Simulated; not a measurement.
Runs of the program on HgSe. It takes space group F-43m (No. 216, cubic). Conventional cell: a = 6.078 Å, b = 6.078 Å, c = 6.078 Å, α = 90.00°, β = 90.00°, γ = 90.00°. Hg (site symmetry -43m) has 4 Se at 2.63 Å as nearest neighbours. Se (site symmetry -43m) has 4 Hg at 2.63 Å as nearest neighbours.

```tsv
task	level	potentials or basis	spin	cell	k mesh	cutoff (eV)	smearing	driver	other keys	mesh quality	gap on the mesh (eV)	pressure (GPa)	moment (μB)	largest force (eV/Å)
density of states	B3LYP+D3(BJ)+ATM	built-in PAW	SOC, no magnetisation	as given	4 × 4 × 4	420	methfessel-paxton 0.1 eV	chain	-	coarse	none	(a)	-	-
density of states	revPBE+D4	built-in PAW large core	collinear, ferromagnetic start	as given	8 × 8 × 8	420	gaussian 0.05 eV	-	hamiltonian.xc = revpbe	not flagged	none	2.3	0.00	-
single point	r2SCAN	built-in PAW	SOC, no magnetisation	atoms moved at random, drawn with an rms of 0.02 Å	6 × 6 × 6	500	gaussian 0.01 eV	calculator	-	not flagged	-	2.4	-	0.09
electrostatic potential	LDA	JTH PAW LDA	collinear, random start	cell strained at random at fixed volume	6 × 6 × 6	870	fermi-dirac 0.1 eV	-	-	not flagged	none	-0.1	0.00	0.18
```

Question: Fill in the values left out.

Answer: (a) 1.8.

Caveats: some runs use coarse meshes; pairwise dispersion overbinds metals, which lowers pressure and volume (some runs); the starting moments weren't kept (some runs); the potentials were made for another functional, which shifts forces and pressure (some runs); the thresholds are loose for stress (some runs); this set keeps more shells in the core, which shifts pressures and gaps (some runs); the PAW data sets come from PBE, with cores solved anew for the run's functional, which leaves a small shift of forces and pressure (some runs); the PAW data sets were made with another functional, which shifts forces and pressure a little (some runs).

A k mesh can miss the band edges, and rows without SOC leave out spin-orbit coupling on Hg, Se.

A gap of «none» marks a metal or a gap under the smearing width.

The runs don't all hold the same shells in valence.

Runs at the PBE level aren't shown here.

Timing: 4 timed runs behind this (inputs of 2 atoms) needed 15 s to 1.8 min of wall time each, on 1 to 2 threads of Arm Neoverse V1 or Arm Neoverse V2. For example: r2SCAN single point with spin-orbit coupling, 66 s on 2 threads. Launch command of the longest: `dft run input.yaml --threads 1 --pin off --max-ram 2560MiB --backend cpu --events-out ev --progress --plain --runs-dir out`. The hosts were shared, and the program was a development build.
